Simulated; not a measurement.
CrN: do energies and stresses tell the same story?

Computed with an electronic-structure code, DFT PBE, scalar-relativistic, plane waves, PAW.

Cutoff 420 eV; k points 18×18×18 on the computed 2-atom cell (Γ-centred); Gaussian smearing, width 0.10 eV; collinear spin from starting moments 2.34 0 μB.

Relaxed cell: Fm-3m, a = 4.146 Å, b = 4.146 Å, c = 4.146 Å, α = 90.00°, β = 90.00°, γ = 90.00°, 2 atoms in the primitive cell.

Energies at zero smearing and pressures from the stress tensor, at volumes with shape and atoms relaxed:
```tsv
V (Å³/atom)	E − E(first) (meV/atom)	P (GPa)
7.841	0.00	30.29
8.109	-40.79	20.73
8.376	-68.40	13.10
8.643	-84.34	6.30
8.911	-89.48	0.00
9.178	-85.14	-5.47
9.445	-71.72	-10.95
9.802	-40.61	-16.97
```

Question: Check P = −dE/dV between neighbouring volumes, and get the bulk modulus from the pressures alone.

Answer: With 1 eV/Å³ = 160.2 GPa:
```tsv
middle V (Å³/atom)	−ΔE/ΔV (GPa)	mean P (GPa)
7.975	24.450	25.513
8.242	16.548	16.917
8.510	9.551	9.698
8.777	3.081	3.146
9.044	-2.602	-2.736
9.312	-8.041	-8.209
9.623	-13.985	-13.958
```

The two differ by 1.06 GPa at most. The mean of two end pressures misses the average over a step by about ΔV² P″/12, up to 0.15 GPa here; with that taken off 0.92 GPa remains. The stress is the derivative of the free energy, not of the energy at zero smearing, and with free energies 0.33 GPa remains. The largest site moment goes from 1.38 to 2.40 μB along the series, which bends P(V). Around V = 8.911 Å³/atom, the two neighbours give B = −V ΔP/ΔV = 8.911 × 11.76 / 0.535 = 196.1 GPa, against B0 = 196.7 GPa from the Birch–Murnaghan fit of the energies.

The cell holds one magnetic atom, so it can only be ferromagnetic; an antiferromagnetic order may lie lower.

Only this magnetic start was tried.

Run times: 9 of the runs behind this (inputs of 2 atoms) took 9.7 to 35 s of wall time each (median 11 s), on one thread of Arm Neoverse V1. For example: PBE single point (7 runs), 9.7 to 12 s each; PBE cell relaxation, 35 s. Launch command: `dft run input.yaml --threads 1 --pin off --max-ram 2560MiB --backend cpu --events-out ev --progress --plain --runs-dir out`. This isn't a like-for-like benchmark. The hosts were shared with other jobs. The program was a development build.
